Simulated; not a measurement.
The system is Li2FeS2.

```xyz
5
Lattice="-1.6948 2.3294 5.5188 1.6948 -2.3294 5.5188 1.6948 2.3294 -5.5188" Properties=species:S:1:pos:R:3 pbc="T T T"
Fe    0.0000    0.0000    0.0000
S     1.6948    0.0000    1.5032
S     0.0000    2.3294    4.0157
Li    0.0000    0.0000    3.3288
Li    0.0000    0.0000    7.7088
```

The cell comes from a database or a generator and needn't be the stable form of this composition.

Program: an electronic-structure code. Alike in all runs: task single point; level PBE; potentials or basis built-in PAW; cell as given; k mesh 8 × 8 × 8; cutoff (eV) 420; smearing fermi-dirac 0.05 eV.

Order these runs on this cell by their pressure, lowest first.
A. spin collinear, ferromagnetic start; fixed moment (μB) 3.0
B. spin collinear, ferromagnetic start; fixed moment (μB) 4.5
C. spin collinear, program default start; fixed moment (μB) 0.0
D. spin collinear, ferromagnetic start; fixed moment (μB) 1.5
E. spin collinear, ferromagnetic start; fixed moment (μB) 6.0

C (-1.6 GPa), D (0.3 GPa), A (3.6 GPa), B (7.4 GPa), E (9.2 GPa).

Caveats: the total moment is fixed, so each spin has its own Fermi level; the thresholds are loose for stress; a cell with one magnetic atom can't hold antiferromagnetic order, which such compounds often take (some runs).

Timing: 5 timed runs behind this (PBE single point; inputs of 5 atoms) took 11 to 28 s of wall time each (median 20 s), on 2 threads of Arm Neoverse V1. Launch command: `dft run input.yaml --threads 2 --pin off --max-ram 5632MiB --backend cpu --events-out ev --progress --plain --runs-dir out`. The hosts were shared, and the program was a development build.
